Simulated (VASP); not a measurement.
Crystal: AlRh.

```
Rh Al
1.0
     2.97732    0.00000    0.00000
     0.00000    2.97732    0.00000
     0.00000    0.00000    2.97732
Rh Al
1 1
Direct
  0.50000 0.50000 0.50000
  0.00000 0.00000 0.00000
```

The cell comes from a database or a generator and needn't be the stable form of this composition.

Base run:

```yaml
Program: VASP 6.6.1
Functional: PW91
Potentials_or_basis: VASP PAW PBE potentials, release 64 (Rh_pv, Al)
Cutoff: 520 eV
k_mesh: 9 × 9 × 9
Occupations: fermi-dirac, width 0.05 eV
Spin: no spin polarisation
```

Its results: pressure 5.3 GPa.

**Question.** After a change of settings the same cell gave: pressure 8.6 GPa. Which change was it?
A. functional from PW91 to revPBE
B. functional from PW91 to r2SCAN; further incar settings from ALGO = Fast; EDIFF = 1e-07 to ALGO = Normal; EDIFF = 1e-07
C. functional from PW91 to SCAN; further incar settings from ALGO = Fast; EDIFF = 1e-07 to ALGO = Normal; EDIFF = 1e-07
D. functional from PW91 to RPBE

**Answer.** D.

RPBE binds less tightly than PW91, so the same cell stands under more pressure.

Caveats: the PAW data sets were made with another functional, which shifts forces and pressure a little.

Timing: 12 timed runs behind this (inputs of 2 atoms) took 16 to 67 s of wall time each (median 17 s), on one MPI rank of AMD EPYC 9R45 (Zen 5). Among them: revPBE band structure, 16 s; PW91 band structure, 16 s; PBE band structure, 17 s; r2SCAN band structure, 67 s. This isn't a like-for-like benchmark. The hosts were shared with other jobs, which can slow a run.
